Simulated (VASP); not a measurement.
TaF3:

```
Ta F
1.0
     3.90120    0.00000    0.00000
     0.00000    3.90120    0.00000
     0.00000    0.00000    3.90120
Ta F
1 3
Direct
  0.00000 0.00000 0.00000
  0.00000 0.00000 0.50000
  0.00000 0.50000 0.00000
  0.50000 0.00000 0.00000
```

```yaml
Program: VASP 6.6.1
Task: relaxation of cell and atoms
Functional: LDA
Potentials_or_basis: VASP PAW LDA potentials, release 64 (Ta_pv, F)
Cutoff: 600 eV
k_mesh: 5 × 5 × 5
Occupations: fermi-dirac, width 0.05 eV
Spin: no spin polarisation
```

At the start: pressure 16.3 GPa; volume 14.84 Å³/atom.

Question: How do energy, volume and symmetry change on relaxing?

Answer: Over 4 steps the energy falls by 74.7 meV/atom and the volume is 16.44 Å³/atom (+10.8 %); space group Pm-3m (No. 221, to 0.05 Å).

The path:
| step | energy change (eV) | largest force (eV/Å) | pressure (GPa) | volume (Å³) |
| --- | --- | --- | --- | --- |
| 1 | 0.0000 | 0.0000 | 16.33 | 59.37 |
| 2 | -0.0150 | 0.0000 | -10.89 | 73.35 |
| 3 | -0.2988 | 0.0000 | -0.21 | 65.91 |
| 4 | -0.2988 | 0.0000 | 0.03 | 65.77 |

Final structure:
```
CELL_PARAMETERS angstrom
4.03660 0.00000 0.00000
0.00000 4.03660 0.00000
0.00000 0.00000 4.03660
ATOMIC_POSITIONS crystal
Ta 0.00000 0.00000 0.00000
F 0.00000 0.00000 0.50000
F 0.00000 0.50000 0.00000
F 0.50000 0.00000 0.00000
```

The LDA cell relaxation behind this (4 atoms in its input) needed 17 s on one MPI rank of AMD EPYC 9R45 (Zen 5). Launch command: `mpirun -np 1 vasp_std > vasp.out`. The host was shared, so the time is rough.
